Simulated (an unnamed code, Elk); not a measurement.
# Deep levels in AgI

```
Ag I
1.0
     0.00000    3.08450    3.08450
     3.08450    0.00000    3.08450
     3.08450    3.08450    0.00000
Ag I
1 1
Cartesian
  0.0000 0.0000 0.0000
  3.0845 3.0845 3.0845
```

Atoms are numbered in the order listed.

The cell is the one relaxed in the Materials Project (mp-22919), not relaxed further here; entries there can be hypothetical.

The calculation used DFT, PBE, all-electron APW+lo, Dirac cores, scalar-relativistic bands in Elk 11.2.3 with local patches.

Settings: a Γ-centred 8×8×8 k mesh, Fermi–Dirac smearing of 0.0136 eV, R·Kmax = 8 on the mean sphere radius, lmax = 10, no spin polarisation; the unnamed code's LAPW agrees with Elk's plain run of this crystal within 0.15 eV in the gap (where the two part, Elk's levels and gaps are left out).

Levels are Kohn–Sham eigenvalues in eV below the valence-band top. Cores are solved by the Dirac equation on point nuclei, without Breit or QED terms; the bands are scalar-relativistic. These are initial-state values: measured binding energies are usually larger (except deep s levels of the heaviest atoms), while splittings and shifts carry over better.

Ag1 (sphere radius 2.60 bohr, 45.77 e inside): 1s 25311.7, 2s 3722.2, 2p1/2 3458.6, 2p3/2 3283.3, 3s 678.78, 3p1/2 573.95, 3p3/2 543.00, 3d3/2 357.48, 3d5/2 351.25
I2 (sphere radius 2.60 bohr, 50.91 e inside): 1s 32955.6, 2s 5085.4, 2p1/2 4770.9, 2p3/2 4472.1, 3s 1022.04, 3p1/2 892.03, 3p3/2 835.80, 3d3/2 606.85, 3d5/2 595.02, 4s 174.87, 4p1/2 129.51, 4p3/2 118.57

Q: What are the spin–orbit splittings of the core shells of Ag1?

A: 2p 175.3 eV, 3p 31.0 eV, 3d 6.2 eV.

Shifts from these values (positive: deeper below the valence-band top) under changes of the run:

| change | Ag1 1s (eV) | Ag1 3d5/2 (eV) | I2 1s (eV) | I2 4p3/2 (eV) |
| --- | --- | --- | --- | --- |
| volume scaled by 1.06 | -0.18 | -0.19 | -0.19 | -0.20 |
| functional AM05 | -29.40 | +0.10 | -34.24 | -0.27 |

Wall-clock times with 2 atoms in the input: unnamed code, 16 s on one thread (processor not recorded). The unnamed code was a development build.
